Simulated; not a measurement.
# Two runs on YTe

The cell is the one relaxed in the Materials Project (mp-1708), not relaxed further here; entries there can be hypothetical.

First run: DFT, PBEsol, all-electron LAPW, scalar-relativistic.

Command: `dft run input.yaml --threads 1 --pin off --max-ram 2048MiB --backend cpu --events-out ev --progress --plain --runs-dir out` The run took about 2.2 s on 1 thread of a shared machine.

```yaml
crystal:
  lattice:
    - [0.0, 3.08033751, 3.08033751]
    - [3.08033751, 0.0, 3.08033751]
    - [3.08033751, 3.08033751, 0.0]
  atoms:
    - { symbol: "Y", position: [0.0, 0.0, 0.0] }
    - { symbol: Te, position: [0.5, 0.5, 0.5] }
kpoints:
  mp_grid: { grid: [4, 4, 4] }
scf:
  occupations: { method: fermi_dirac, width: 0.08 }
hamiltonian:
  xc: pbesol
  pseudopotentials: { kind: all_electron, lapw: { basis_error: 0.001 } }
output:
  forces: true
  stress: true
  eigenvalues: true
```

Result: converged; pressure -2.43 GPa; 6 SCF iterations.

Spin polarisation is left out, and whether a magnetic state lies lower isn't shown here.

Spin–orbit coupling is left out, though it moves levels of the heavy atoms by tenths of an eV or more.

A second input differs as follows:

```diff
@@ -11,4 +11,6 @@
 scf:
   occupations: { method: fermi_dirac, width: 0.08 }
+  mixing: { algorithm: anderson, beta: 0.001, ndim: 1 }
+  max_iter: 75
 hamiltonian:
   xc: pbesol
```

Problem. Does the change harm the result?

Solution. Not here: the run converged; energy at zero smearing 0.0 meV/atom from the first run; pressure -2.43 GPa; 37 SCF iterations, so the odd setting did no harm in this case.
